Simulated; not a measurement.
A run of the program:

File input.yaml:

```yaml
crystal:
  lattice:
    - [-1.9206, 1.9206, 4.2701]
    - [1.9206, -1.9206, 4.2701]
    - [1.9206, 1.9206, -4.2701]
  atoms:
    - { symbol: Ta, position: [0.5, 0.5, 0.0] }
    - { symbol: Al, position: [0.25, 0.75, 0.5] }
    - { symbol: Al, position: [0.75, 0.25, 0.5] }
    - { symbol: Al, position: [0.0, 0.0, 0.0] }
hamiltonian:
  xc: r2scan
  pseudopotentials: { kind: paw }
kpoints:
  mp_grid: { grid: [10, 10, 10] }
scf:
  occupations: { method: fermi_dirac, width: 0.05 }
output:
  forces: true
  stress: true
  eigenvalues: true
relax:
  f_tol: 0.01
  max_steps: 40
  cell: { stress_tol: 0.05, p_target: 10.0 }
```

Potentials or basis: built-in PAW.

Run with:

```bash
$ dft run input.yaml --threads 2 --pin off --max-ram 5632MiB --backend cpu --events-out ev --progress --plain --runs-dir out
```

Hardware: 2 threads of Arm Neoverse V2 (shared host).

**Question.** Estimate the wall time of this run.

**Answer.** It took 38 s on 2 threads of Arm Neoverse V2, with other jobs on the host, peak memory 0.71 GiB. Counts: scf iterations 32, plane waves 1475, k points 102, bands 15, ion steps 6.
